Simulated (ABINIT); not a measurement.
TaRu:

```xyz
2
Lattice="3.0530 0.0000 0.0000 0.0000 3.0530 0.0000 0.0000 0.0000 3.3890" Properties=species:S:1:pos:R:3 pbc="T T T"
Ta    1.5265    1.5265    1.6945
Ru    0.0000    0.0000    0.0000
```

| Quantity | Value |
| --- | --- |
| Program | ABINIT 10.8.3 (patched build) |
| Task | relaxation of cell and atoms |
| Functional | PBEsol |
| Potentials or basis | JTH PAW PBE v2.0 |
| Cutoff | 517 eV |
| k mesh | 9 × 9 × 8 |
| Occupations | fermi-dirac, width 0.05 eV |
| Spin | no spin polarisation |

At the start: pressure -4.6 GPa; volume 15.79 Å³/atom.

How do energy, volume and symmetry change on relaxing?

Over 5 steps the energy falls by 4.2 meV/atom and the volume is 15.52 Å³/atom (-1.8 %); space group P4/mmm (No. 123, to 0.05 Å).

Step by step:
```csv
step,energy change (eV),largest force (eV/Å),pressure (GPa),volume (Å³)
1,0.0000,0.0000,-4.64,31.59
2,-0.0080,0.0000,-0.95,31.14
3,-0.0084,0.0000,0.05,31.03
4,-0.0084,0.0000,0.07,31.03
5,-0.0085,0.0000,0.01,31.03
```

Final structure:
```
Ta Ru
1.0
     3.03002    0.00000    0.00000
     0.00000    3.03002    0.00000
     0.00000    0.00000    3.38025
Ta Ru
1 1
Direct
  0.50000 0.50000 0.50000
  0.00000 0.00000 0.00000
```

Caveat: the PAW data sets were made with another functional, which shifts forces and pressure a little.

Cost: the PBEsol cell relaxation behind this (2 atoms in its input) took 3.4 min of wall time on one thread of Arm Neoverse V2. The command was `abinit run.abi > log 2>&1`. The host was shared, so the time is rough.
